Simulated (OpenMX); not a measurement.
Runs of OpenMX 3.8.5 on Zr. The structure is cubic, space group Im-3m (No. 229). Conventional cell: a = 3.620 Å, b = 3.620 Å, c = 3.620 Å, α = 90.00°, β = 90.00°, γ = 90.00°. Zr (site symmetry m-3m) is surrounded by 8 Zr at 3.14 Å. This isn't the form of Zr at room conditions, which is hcp.

| task | spin | cell | SCF threshold | gap on the mesh (eV) | pressure (GPa) | moment (μB) |
| --- | --- | --- | --- | --- | --- | --- |
| band structure | non-collinear, zero start | Im-3m, 23.72 Å³/atom | 1e-07 Ha | - | - | 0.00 |
| single point | off | I4/mmm, 25.65 Å³/atom | 1e-08 Ha | none | -6.9 | - |
| band structure | non-collinear, zero start, SOC | Im-3m, 23.72 Å³/atom | 1e-07 Ha | - | - | 0.00 |
| single point | off | Im-3m, 23.72 Å³/atom | 1e-08 Ha | none | (a) | - |
| single point | off | I4/mmm, 22.78 Å³/atom | 1e-08 Ha | none | 2.9 | - |

Alike in all rows: level PBE; potentials or basis OpenMX 2013 PBE set, Zr7.0-s3p2d2, grid cutoff 400 Ry; k mesh 7 × 7 × 7; smearing fermi-dirac 0.05 eV.

Task: Fill in the values left out.

Result: (a) -0.5.

Caveats: the basis of atomic orbitals isn't converged, which shifts pressures, moduli and gaps; total energies with and without spin-orbit coupling shouldn't be compared in this program (some runs).

A k mesh can miss the band edges, and rows without SOC leave out spin-orbit coupling on Zr.

A gap of «none» marks a metal or a gap under the smearing width.

Wall-clock times: PBE band structure, 47 s on one thread of Arm Neoverse V2; PBE band structure with spin-orbit coupling, 51 s on one thread of Arm Neoverse V2; PBE single point (3 runs), 63 to 66 s each on one thread of AMD EPYC 7571. Launch command: `openmx Zr.dat -nt 1 > Zr.std`. The times give a sense of scale, and aren't a controlled comparison. The hosts were shared with other jobs.
